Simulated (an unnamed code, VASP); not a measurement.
**Cross-check of Ga48O73 (start site: O_i (6-fold void)) between VASP and the unnamed code**

Aim: how closely do two programs agree when they are given the same cell, functional and k mesh? The cell is taken from a series of runs on this material, whose earlier steps may have relaxed, scaled, displaced or heated it; both programs get it as it stands.

Calculated with the unnamed code; plane waves, with VASP 6.6.1 beside it; PBEsol.

## (1) Set-up

The cell holds 121 atoms: 48 Ga and 73 O. Cell: a = 12.253 Å, b = 9.117 Å, c = 11.616 Å, α = 90.0°, β = 103.8°, γ = 90.0°. It derives from Ga2O3 (Ga2O3 (C2/m)). Nearest the centre at fractional (0.678, 0.667, 0.380): O121 at 1.07 Å, Ga40 at 1.69 Å, Ga24 at 1.69 Å, O80 at 1.96 Å, O104 at 1.96 Å, O98 at 2.09 Å, Ga36 at 2.57 Å, O108 at 2.75 Å. The cell carries charge −2.

## (2) the unnamed code: single point, PBEsol

The unnamed code runs on its PAW soft_1 files.

A single point takes one fixed geometry, so differences don't come from the geometry; what else differs is listed under the comparison.

File input.yaml:

```yaml
crystal:
  checkpoint: "../qm2.relax.run"
  host: checkpoint
total_charge: -2
basis:
  ecutwfc: 420
  xc_grid: 2
hamiltonian:
  xc: pbesol
  pseudopotentials: { kind: paw, paw: { folder: soft_1 }, xc_functional: pbe }
kpoints:
  mp_grid: { grid: [1, 1, 1], shift: [0.25, 0.25, 0.25] }
scf:
  occupations: { method: fermi_dirac, width: 0.01 }
  max_iter: 60
output:
  forces: true
  eigenvalues: true
  charged_corrections:
    epsilon: [4.07, 4.18, 4.18]
    static_epsilon: [[11.02, 0.0, -0.83], [0.0, 10.83, 0.0], [-0.83, 0.0, 13.62]]
    defect_position: [0.677995, 0.666667, 0.38046]
  eigenstates: { localisation: true }
  populations: true
checkpoint:
  write: "../qm2.pbesol.run"
  compress: false
  write_wavefunctions: false
  write_every: 100000
```

On the command line:

```bash
> dft run input.yaml --threads 32 --pin off --max-ram 56524MiB --backend cuda --events-out ev --progress --plain --runs-dir out --max-vram 78GiB
```

Output:

```text
crystal.checkpoint: the structure is that of <dir>, a `relax` run, at its step 10: its result, under r2scan at a charge of -2 e; 121 atoms read, 0 with a starting moment; this deck's functional is pbe [...]
Engine: dft, aarch64-unknown-linux-gnu
[...]
Pseudopotential: Ga, paw, valence charge 13, recommended cutoff 420 eV (normal), soft_1/Ga.paw
Pseudopotential: O, paw, valence charge 6, recommended cutoff 420 eV (normal), soft_1/O.paw
Functional definition: PBEsol
[...]
Crystal: 121 atoms, lattice volume = 1260.180 Å³
Basis set: ecut = 420 eV, 24677 PW (Γ), exchange–correlation on 180×128×160 points (8 copies of the dense FFT grid, shifted against one another)
Bands: 653, of which v1, the nominal top of the filled ones, is band 532 counted from 1 (531 counted from 0)
[...]
Space group: P1 (ITA 1), of the structure as read, at distance tolerance 1.1e-4 Å
[...]
SCF iter   2: F=—  HF=-220645.639276 eV  |F-HF|=—  |Δ(HF+E_count)|=    1.54e1  Δρ=5.18e-2  dr2=1.76e1  ethr=3.10e-3  ⟨swp⟩=2.0  Hψ=1214  notcnv=0  defer=117
[...]
SCF iter  10: F=—  HF=-220638.897972 eV  |F-HF|=—  |Δ(HF+E_count)|=   3.79e-7  Δρ=4.16e-6  dr2=1.67e-7  ethr=1.42e-10  ⟨swp⟩=2.0  Hψ=1068  notcnv=0  defer=117
SCF iter  11: F=-220638.897971 eV  HF=-220638.897971 eV  |F-HF|=5.07e-8  |Δ(HF+E_count)|=   9.92e-8  Δρ=1.77e-6  dr2=3.66e-8  ethr=9.40e-12  ⟨swp⟩=12.0  Hψ=3426  notcnv=0
SCF 1 converged in 11 iterations: F = -220638.897971 eV  dr2 = 3.66e-8
[...]
SCF converged after 11 iterations
Free energy (F): -220638.897971 eV
[...]
--- Löwdin populations: 121 sites ---
[...]
spilling = 0.002630 (of n_electrons = 1064.000000)
[...]
```

Wall time 2.9 s (1 × NVIDIA GB200 (shared by up to 2 runs) with 32 threads of Arm Neoverse V2, shared host); peak memory 1.7 GiB.

Reading the cycles: dr2 is the Hartree energy of the density residual (eV), the measure of convergence; HF is the Harris–Foulkes estimate of the energy, which meets the free energy F at convergence.

## (3) VASP: single point, PBEsol

The same cell, functional, mesh and smearing now go to VASP, with its own data sets.

Lines of VASP's logs that name or quote its potential files are left out.

File INCAR:

```
SYSTEM = Ga48O73
PREC = Accurate
ENCUT = 520
EDIFF = 1E-06
NELM = 120
ISMEAR = -1
SIGMA = 0.01
LREAL = Auto
ALGO = Normal
GGA = PS
NELECT = 1064
NBANDS = 624
LORBIT = 11
LWAVE = .FALSE.
LCHARG = .FALSE.
ISIF = 2
ISYM = 0
LASPH = .TRUE.
GGA_COMPAT = .FALSE.
EFERMI = MIDGAP
NCORE = 4
```

File POSCAR:

```
Ga48O73
1.0
   12.2531908311      0.0000000000     -0.0052300931
    0.0000000000      9.1168828725      0.0000000000
   -2.7669245884      0.0000000000     11.2819048424
Ga O
48 73
Direct
    0.3526246039      0.9976087548      0.3423418855
    0.8448158634      0.1666631987      0.3422972562
[... 1 atom line left out ...]
    0.6601242519      0.9995801508      0.1589656096
[... 7 atom lines left out ...]
    0.6495934129      0.0062441426      0.6663690947
[... 1 atom line left out ...]
    0.9042168377      0.9986654484      0.6026863670
[... 3 atom lines left out ...]
    0.8496362234      0.4970310311      0.3339867757
[... 1 atom line left out ...]
    0.6601292403      0.3337324663      0.1589733695
    0.4110522112      0.5009184701      0.1020488219
[... 2 atom lines left out ...]
    0.6108625577      0.5132846666      0.4069187243
[... 3 atom lines left out ...]
    0.6495919525      0.3270542178      0.6663700861
[... 1 atom line left out ...]
    0.9042142055      0.3346453802      0.6026883873
[... 2 atom lines left out ...]
    0.3452281557      0.6666547792      0.3458295071
    0.8496516930      0.8363014454      0.3339775624
[... 1 atom line left out ...]
    0.6620854766      0.6666585811      0.1556313716
    0.4110479531      0.8323928327      0.1020453049
[... 2 atom lines left out ...]
    0.6108828156      0.8199924717      0.4069217945
[... 3 atom lines left out ...]
    0.6546676186      0.6666428625      0.6511617588
[... 1 atom line left out ...]
    0.8810022088      0.6666473170      0.5782720069
[... 3 atom lines left out ...]
    0.5136347248      0.9931081429      0.3712875504
    0.4969545640      0.9994868663      0.1249569717
[... 2 atom lines left out ...]
    0.8300545975      0.0039885071      0.2151241736
[... 5 atom lines left out ...]
    0.8362047162      0.9975261104      0.4429718363
[... 12 atom lines left out ...]
    0.0117851175      0.4833041580      0.3496783447
    0.5136329951      0.3401709605      0.3712680430
    0.4969588781      0.3338257759      0.1249444884
[... 1 atom line left out ...]
    0.3296384701      0.5011901096      0.2181544476
    0.8300547572      0.3292879079      0.2151318752
[... 1 atom line left out ...]
    0.6802839883      0.4971629530      0.2768454655
[... 1 atom line left out ...]
    0.6636963625      0.4986623512      0.0532512406
    0.3374048569      0.4980707002      0.4462196543
    0.8362058566      0.3357970201      0.4429720811
[... 3 atom lines left out ...]
    0.9843122616      0.5048874507      0.6252687491
[... 5 atom lines left out ...]
    0.6402685152      0.4845225224      0.5681055918
[... 2 atom lines left out ...]
    0.0118118464      0.8500158236      0.3496811830
    0.5056278099      0.6666471871      0.3708911558
    0.4985015039      0.6666605798      0.1260143785
[... 1 atom line left out ...]
    0.3296361011      0.8320814133      0.2181606287
    0.8285324904      0.6666469846      0.2068441247
[... 1 atom line left out ...]
    0.6802894856      0.8361807242      0.2768532036
[... 1 atom line left out ...]
    0.6636913778      0.8346436037      0.0532435125
    0.3373741889      0.8352377872      0.4462183786
    0.9085315678      0.6666858087      0.4262671512
[... 2 atom lines left out ...]
    0.4915110928      0.6666723078      0.6356345578
    0.9843085517      0.8284195192      0.6252924051
[... 1 atom line left out ...]
    0.8188368850      0.6666306282      0.7161890674
[... 3 atom lines left out ...]
    0.6403710923      0.8487672592      0.5681134054
[... 2 atom lines left out ...]
    0.7286594963      0.6666090398      0.4697661791
```

File KPOINTS:

```
Points of the shifted mesh
1
Reciprocal
 0.2500000000  0.2500000000  0.2500000000 1
```

The projector-augmented-wave data sets are Ga_d and O (PBE family, release 64).

On the command line:

```bash
> mpirun -np 16 vasp_std
```

Output:

```text
[banner, memory and clock lines left out]
running   16 mpi-ranks, on    1 nodes
[...]
|                                                                             |
|               ----> ADVICE to this user running VASP <----                  |
|                                                                             |
|     You enforced a specific xc type in the INCAR file but a different       |
|     [... a line on the potential file left out ...]
|     I HOPE YOU KNOW WHAT YOU ARE DOING!                                     |
|                                                                             |

 LDA part: xc-table for (Slater+PW92), standard interpolation
 POSCAR, INCAR and KPOINTS ok, starting setup
[...]
entering main loop
       N       E                     dE             d eps       ncg     rms          rms(c)
DAV:   1     0.246989613066E+05    0.24699E+05   -0.34845E+05  1248   0.315E+03
DAV:   2     0.549836210077E+04   -0.19201E+05   -0.18235E+05  1248   0.933E+02
DAV:   3    -0.591163482952E+02   -0.55575E+04   -0.52507E+04  1552   0.354E+02
DAV:   4    -0.795752727189E+03   -0.73664E+03   -0.72028E+03  1480   0.135E+02
DAV:   5    -0.859434946957E+03   -0.63682E+02   -0.63230E+02  1904   0.423E+01BRMIX: very serious problems
 the old and the new charge density differ
 old charge density:  1062.00000 new 1064.00000
    0.571E+01
DAV:   6    -0.757370508037E+03    0.10206E+03   -0.38611E+02  2240   0.654E+01    0.168E+01
DAV:   7    -0.759817305966E+03   -0.24468E+01   -0.50642E+01  1424   0.114E+01    0.120E+01
DAV:   8    -0.758972174463E+03    0.84513E+00   -0.79740E+00  1800   0.136E+01    0.350E+00
DAV:   9    -0.758682121986E+03    0.29005E+00   -0.21655E+00  1664   0.877E+00    0.134E+00
[...]
DAV:  18    -0.758725748385E+03   -0.65175E-06   -0.10315E-04  1776   0.358E-02    0.124E-02
DAV:  19    -0.758725746501E+03    0.18836E-05   -0.13490E-05  1816   0.285E-02    0.687E-03
DAV:  20    -0.758725746074E+03    0.42762E-06   -0.99770E-06  1248   0.176E-02
   1 F= -.75872575E+03 E0= -.75872575E+03  d E =0.000000E+00
```

OUTCAR, selected parts (step 3):

```text
  FREE ENERGIE OF THE ION-ELECTRON SYSTEM (eV)
  ---------------------------------------------------
  free  energy   TOTEN  =      -758.7257460738 eV

  energy  without entropy=     -758.7257460738  energy(sigma->0) =     -758.72574607
```

The run ends at a pressure of 5.48 GPa, with forces up to 0.13 eV/Å.

## (4) Differences

Known differences besides the potentials themselves: the cutoff is 420 eV in the unnamed code and 520 eV in VASP (PREC = Accurate, projectors in real space); the unnamed code makes its cores anew for this functional, VASP keeps those of its PBE data sets. Total energies have different zeros and are not compared.

The two programs side by side:

```tsv
quantity	unnamed code	VASP	difference
gap on the k mesh (eV)	2.143	2.132	+0.011
```

Forces on 10 of the 121 atoms, those with the largest forces and the largest differences (eV/Å; atoms numbered as in POSCAR):

```tsv
atom	unnamed code x, y, z	VASP x, y, z
Ga12	-0.006, 0.044, 0.022	-0.020, 0.027, 0.000
Ga28	-0.007, -0.044, 0.022	-0.020, -0.030, 0.000
O57	0.098, -0.011, 0.068	0.109, -0.011, 0.055
O59	-0.093, 0.000, -0.089	-0.107, 0.002, -0.075
O71	-0.100, 0.000, -0.063	-0.112, 0.002, -0.055
O82	0.098, -0.004, 0.072	0.099, -0.008, 0.058
O83	-0.105, -0.002, -0.067	-0.114, -0.004, -0.055
O107	-0.105, 0.002, -0.067	-0.114, 0.005, -0.054
O117	0.107, 0.000, 0.044	0.120, 0.003, 0.034
O121	0.014, 0.000, -0.034	0.045, 0.003, -0.031
```

The forces differ by 8.5 meV/Å r.m.s., which is 20.9 % of the r.m.s. force of 0.041 eV/Å (both taken over all components). A gap on the mesh is an upper bound, since the band edges may lie between its points. The cell carries a charge of -2 e against a uniform background, so its pressure also hangs on how the neutralising background is counted, and in a defect's cell a gap may be the spacing between its levels.

## (5) Results

```json
{
 "r.m.s. force difference (single point, PBEsol)": "8.5 meV/Å"
}
```

What this shows: The r.m.s. force difference is 8.5 meV/Å (single point, PBEsol), within the 12 meV/Å picked in this series as the mark of a large difference. How closely two codes agree says nothing of how well the functional describes the real material.

[Lines on the potential files, build, host, timing and source positions are cut from VASP's logs without a mark.]

[Logs are printed without paths, hosts, clocks, repeated set-up lines and the standing remarks that a program may print on its own settings, such as how far it seeks lower states.]

[Hosts, paths, dates, database ids (printed as entryN), source tags and the programs' standing remarks are cut or masked in the printed files.]

[VASP runs that did not converge can be left out without a line of their own.]
